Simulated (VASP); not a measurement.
# Ti2O (P-3m1) in VASP: notebook

Runs on Ti2O. Level: PBE. Tasks: single point.

Everything below comes from runs of VASP 6.6.1. Logs are shortened: lines on timing, memory, paths and dates and some standing lists are left out, and cuts for length are marked.

**1. Starting point**

It takes space group P-3m1 (No. 164, trigonal). Conventional cell: a = 2.919 Å, b = 2.919 Å, c = 4.713 Å, α = 90.00°, β = 90.00°, γ = 120.00°. Around Ti (site symmetry 3m) lie 3 O at 2.14 Å. Around O (site symmetry -3m) lie 6 Ti at 2.14 Å.

**2. Single point, PBE**

INCAR reads:

```
SYSTEM = Ti2O
ADDGRID = .False.
ALGO = Normal
EDIFF = 1E-6
ENCUT = 800
GGA = PE
ISIF = 2
ISMEAR = 0
LASPH = .True.
LCHARG = .False.
LREAL = Auto
LWAVE = .False.
NELM = 100
PREC = Accurate
SIGMA = 0.05
```

KPOINTS reads:

```
k-points
0
Gamma
  8 8 4
  0 0 0
```

POSCAR reads:

```
Ti2O
1.0
    2.9194000000      0.0000000000      0.0000000000
   -1.4597000000      2.5282745638      0.0000000000
    0.0000000000      0.0000000000      4.7130000000
Ti O
2 1
Direct
    0.3122740000      0.6520910000      0.7058380000
    0.6844540000      0.3305170000      0.2873400000
   -0.0178690000     -0.0046390000      0.0063140000
```

Potentials or basis: VASP PAW PBE potentials, release 64 (Ti_sv, O_h).

On the command line:

```console
cat potpaw_PBE.64/Ti_sv/POTCAR potpaw_PBE.64/O_h/POTCAR > POTCAR
mpirun -np 1 vasp_std > vasp.out
```

OUTCAR:

```text
SYSTEM = Ti2O
   EDIFF = 1E-6
   ENCUT = 800
   GGA = PE
   ISIF = 2
   ISMEAR = 0
   LASPH = .True.
   LREAL = Auto
   NELM = 100
   PREC = Accurate

 Found    132 irreducible k-points:

 Following reciprocal coordinates:
            Coordinates               Weight
  0.000000  0.000000  0.000000      1.000000
  0.125000  0.000000  0.000000      2.000000
  0.000000  0.125000  0.000000      2.000000
 -0.125000  0.125000  0.000000      2.000000
  0.250000  0.000000  0.000000      2.000000
  0.000000  0.250000  0.000000      2.000000
   k-points           NKPTS =    132   k-points in BZ     NKDIM =    132   number of bands    NBANDS=     19
   number of dos      NEDOS =    301   number of ions     NIONS =      3
   total plane-waves  NPLWV =  37632
   dimension x,y,z NGX =    28 NGY =   28 NGZ =   48
   dimension x,y,z NGXF=    56 NGYF=   56 NGZF=   96
   ions per type =               2   1
   NGX,Y,Z   is equivalent  to a cutoff of  15.94, 15.94, 16.93 a.u.
   NGXF,Y,Z  is equivalent  to a cutoff of  31.89, 31.89, 33.86 a.u.
 SYSTEM =  Ti2O
   PREC   = accura    normal or accurate (medium, high low for compatibility)
   ISTART =      0    job   : 0-new  1-cont  2-samecut
   ICHARG =      2    charge: 1-file 2-atom 10-const
   ISPIN  =      1    spin polarized calculation?
   LNONCOLLINEAR =      F non collinear calculations
   LSORBIT =      F    spin-orbit coupling
   LASPH  =      T    aspherical Exc in radial PAW
   ENCUT  =  800.0 eV  58.80 Ry    7.67 a.u.   6.73  6.73 10.87*2*pi/ulx,y,z
   NELM   =    100;   NELMIN=  2; NELMDL= -5     # of ELM steps
   EDIFF  = 0.1E-05   stopping-criterion for ELM
   LREAL  =      T    real-space projection
   EDIFFG = 0.1E-04   stopping-criterion for IOM
   NSW    =      0    number of steps for IOM
[... 9 lines left out ...]
   EMIN   =  10.00;   EMAX   =-10.00  energy-range for DOS
   EFERMI =   0.00;   METHOD = LEGACY
   ISMEAR =     0;   SIGMA  =   0.05  broadening in eV -4-tet -1-fermi 0-gaus
   EFERMI_NEDOS =   21; number of points for ismear=-14 and -15
   IALGO  =     38    algorithm
[... 12 lines left out ...]
   LRPA    =     F    only Hartree local field effects (RPA)
 non-spin polarized calculation
 Gauss-broadening in eV      SIGMA  =   0.05
  energy-cutoff  :      800.00
  volume of cell :       34.79
 maximum number of plane-waves:      1822
   NGX = 13   NGY = 13   NGZ = 21

 number of electron      30.0000000 magnetization

 Free energy of the ion-electron system (eV)
  ---------------------------------------------------
  ext. energy  EPLUGINS =         0.00000000
  ---------------------------------------------------
  free energy    TOTEN  =       -25.68640532 eV

  energy without entropy =      -25.68557706  energy(sigma->0) =      -25.68599119

 E-fermi :  10.7240     XC(G=0): -12.5041

 val. band max:       10.6932974637   @ k =   0.3750   0.0000   0.5000
 cond. band min:      10.7260730846   @ k =   0.0000   0.3750   0.5000
 fundamental gap:      0.0327756209
 Fermi energy:        10.7239941263

 k-point     1 :       0.0000    0.0000    0.0000
  band No.  band energies     occupation
      1     -46.5493      2.00000
      2     -46.3117      2.00000
      3     -23.3049      2.00000
      4     -22.5083      2.00000
      5     -22.4627      2.00000
      6     -22.3515      2.00000
[... 11 lines left out ...]
     18      11.3627      0.00000
     19      11.4611      0.00000

 k-point     2 :       0.1250    0.0000    0.0000
  band No.  band energies     occupation
      1     -46.5287      2.00000
      2     -46.3086      2.00000
      3     -23.2589      2.00000
      4     -22.6202      2.00000
      5     -22.4971      2.00000
      6     -22.3955      2.00000
[... 11 lines left out ...]
     18      11.5244      0.00000
     19      11.8773      0.00000

 k-point     3 :       0.0000    0.1250    0.0000
  band No.  band energies     occupation
      1     -46.5298      2.00000
      2     -46.3074      2.00000
      3     -23.2613      2.00000
      4     -22.5993      2.00000
      5     -22.5157      2.00000
      6     -22.4080      2.00000
[... 11 lines left out ...]
     18      11.7477      0.00000
     19      11.8097      0.00000

 k-point     4 :      -0.1250    0.1250    0.0000
  band No.  band energies     occupation
      1     -46.5302      2.00000
      2     -46.3070      2.00000
      3     -23.2622      2.00000
      4     -22.5910      2.00000
      5     -22.5244      2.00000
      6     -22.4119      2.00000
[... 11 lines left out ...]
     18      11.7275      0.00000
     19      11.8111      0.00000

 k-point     5 :       0.2500    0.0000    0.0000
  band No.  band energies     occupation
      1     -46.4752      2.00000
      2     -46.3048      2.00000
      3     -23.1480      2.00000
      4     -22.8370      2.00000
      5     -22.5739      2.00000
      6     -22.5674      2.00000
[... 11 lines left out ...]
     18      12.1557      0.00000
     19      12.4146      0.00000

 k-point     6 :       0.0000    0.2500    0.0000
  band No.  band energies     occupation
      1     -46.4801      2.00000
      2     -46.2997      2.00000
      3     -23.1568      2.00000
      4     -22.8208      2.00000
      5     -22.5857      2.00000
      6     -22.5764      2.00000
[... 11 lines left out ...]
     18      12.2884      0.00000
     19      12.4798      0.00000

 [... further k-points ...]
[... 5 lines left out ...]
  --------------------------------------------------------------------------------------
  -------------------------------------------------------------------------------------
  Total        1.8117320      1.5997758      4.2793910      0.1598035      0.1132387      0.0407850
  in kB       83.4428740     73.6808176    197.0957564      7.3600663      5.2154314      1.8784313
  external PRESSURE =     118.0731493 kB  Pullay stress =       0.0000000 kB

 VOLUME and BASIS-vectors are now :
 -----------------------------------------------------------------------------
  energy-cutoff  :      800.00
  volume of cell :       34.79
      direct lattice vectors                 reciprocal lattice vectors
     2.919400000  0.000000000  0.000000000     0.342536138  0.197763331  0.000000000
    -1.459700000  2.528274564  0.000000000     0.000000000  0.395526662  0.000000000
     0.000000000  0.000000000  4.713000000     0.000000000  0.000000000  0.212179079

 POSITION                                       TOTAL-FORCE (eV/Angst)
 -----------------------------------------------------------------------------------
     -0.04020      1.64867      3.32661         0.180655      0.155112      2.799799
      1.51574      0.83564      1.35423        -0.537441     -0.048017     -2.226013
      1.41430      2.51655      0.02976         0.356785     -0.107095     -0.573786
 -----------------------------------------------------------------------------------
    total drift:                                0.000029     -0.001079      0.000724

  FREE ENERGIE OF THE ION-ELECTRON SYSTEM (eV)
  ---------------------------------------------------
  free  energy   TOTEN  =       -25.6864053232 eV

  energy  without entropy=      -25.6855770650  energy(sigma->0) =      -25.68599119
```

It took 2.4 min on 1 thread of Intel Xeon Platinum 8559C (Emerald Rapids), shared host; peak memory 0.24 GiB.

These settings aren't checked as converged: the numbers below hold their error.

Results:

```
Free energy            : -25.6864 eV
Largest force          : 2.810 eV/Å
Band gap on the k mesh : none (metal or under the smearing width)
```

Caveat: the cutoff is under 1.25 times the usual one of these potentials, so pressure, stress and relaxed cells hold a basis-set (Pulay) error; semilocal functionals often make such compounds metallic where correlation or magnetic order opens a gap, which also shifts bond lengths.

**3. Single point, PBE**

INCAR: that of step 2 with these lines changed.

```diff
@@ -3,3 +3,3 @@
 ALGO = Normal
-EDIFF = 1E-6
+EDIFF = 0.01
 ENCUT = 800
@@ -10,3 +10,3 @@
 LCHARG = .False.
-LREAL = Auto
+LREAL = .False.
 LWAVE = .False.
```

KPOINTS is that of step 2.

POSCAR reads:

```
Ti2O
1.0
    2.9194000000      0.0000000000      0.0000000000
   -1.4597000000      2.5282745638      0.0000000000
    0.0000000000      0.0000000000      4.7130000000
Ti O
2 1
Direct
    0.3333333333      0.6666666667      0.7212600000
    0.6666666667      0.3333333333      0.2787400000
    0.0000000000      0.0000000000      0.0000000000
```

Potentials or basis: VASP PAW PBE potentials, release 64 (Ti_sv, O_h).

On the command line:

```console
cat potpaw_PBE.64/Ti_sv/POTCAR potpaw_PBE.64/O_h/POTCAR > POTCAR
mpirun -np 1 vasp_std > vasp.out
```

Run time: 15 s. Hardware: 1 thread of Intel Xeon Platinum 8559C (Emerald Rapids), shared host; peak memory 0.2 GiB.

These settings aren't checked as converged: the numbers below hold their error.

What came out:

| Item | Value |
| --- | --- |
| Free energy | -25.9247 eV |
| Largest force | 0.963 eV/Å |
| Band gap on the k mesh | none (metal or under the smearing width) |

Caveat: the cutoff is under 1.25 times the usual one of these potentials, so pressure, stress and relaxed cells hold a basis-set (Pulay) error; semilocal functionals often make such compounds metallic where correlation or magnetic order opens a gap, which also shifts bond lengths.

**4. Single point, PBE**

INCAR is that of step 3.

KPOINTS is that of step 3.

POSCAR reads:

```
Ti2O
1.0
    2.9194000000      0.0000000000      0.0000000000
   -1.4597000000      2.5282745638      0.0000000000
    0.0000000000      0.0000000000      4.7130000000
Ti O
2 1
Direct
    0.3122740000      0.6520910000      0.7058380000
    0.6844540000      0.3305170000      0.2873400000
   -0.0178690000     -0.0046390000      0.0063140000
```

On the command line:

```console
cat potpaw_PBE.64/Ti_sv/POTCAR potpaw_PBE.64/O_h/POTCAR > POTCAR
mpirun -np 1 vasp_std > vasp.out
```

It took 57 s on 1 thread of Intel Xeon Platinum 8559C (Emerald Rapids), shared host; peak memory 0.29 GiB.

These settings aren't checked as converged: the numbers below hold their error.

Results:

- Free energy: -25.6851 eV
- Largest force: 2.718 eV/Å
- Band gap on the k mesh: none (metal or under the smearing width)

Caveat: the cutoff is under 1.25 times the usual one of these potentials, so pressure, stress and relaxed cells hold a basis-set (Pulay) error; semilocal functionals often make such compounds metallic where correlation or magnetic order opens a gap, which also shifts bond lengths.

**5. Single point, PBE**

INCAR: that of step 4 with these lines changed.

```diff
@@ -3,3 +3,3 @@
 ALGO = Normal
-EDIFF = 0.01
+EDIFF = 0.001
 ENCUT = 800
```

KPOINTS is that of step 4.

POSCAR reads:

```
Ti2O
1.0
    2.9194000000      0.0000000000      0.0000000000
   -1.4597000000      2.5282745638      0.0000000000
    0.0000000000      0.0000000000      4.7130000000
Ti O
2 1
Direct
    0.3333333333      0.6666666667      0.7212600000
    0.6666666667      0.3333333333      0.2787400000
    0.0000000000      0.0000000000      0.0000000000
```

On the command line:

```console
cat potpaw_PBE.64/Ti_sv/POTCAR potpaw_PBE.64/O_h/POTCAR > POTCAR
mpirun -np 1 vasp_std > vasp.out
```

Wall time 18 s (1 thread of Intel Xeon Platinum 8559C (Emerald Rapids), shared host); peak memory 0.2 GiB.

These settings aren't checked as converged: the numbers below hold their error.

What came out:

- Free energy: -25.9263 eV
- Largest force: 1.075 eV/Å
- Band gap on the k mesh: none (metal or under the smearing width)

Caveat: the cutoff is under 1.25 times the usual one of these potentials, so pressure, stress and relaxed cells hold a basis-set (Pulay) error; semilocal functionals often make such compounds metallic where correlation or magnetic order opens a gap, which also shifts bond lengths; forces of over 1 eV/Å show positions far from the minimum, so gaps and moduli don't describe the material at rest.

**6. The reference run**

An earlier run on the cell as given: functional PBE; potentials or basis VASP PAW PBE potentials, release 64 (Ti_sv, O); cutoff 520 eV; k mesh 10 × 10 × 6; occupations fermi-dirac, width 0.05 eV; no spin polarisation.

- Pressure: 12.1 GPa
- Largest force: 1.061 eV/Å
- Band gap on the k mesh: none (metal or under the smearing width)
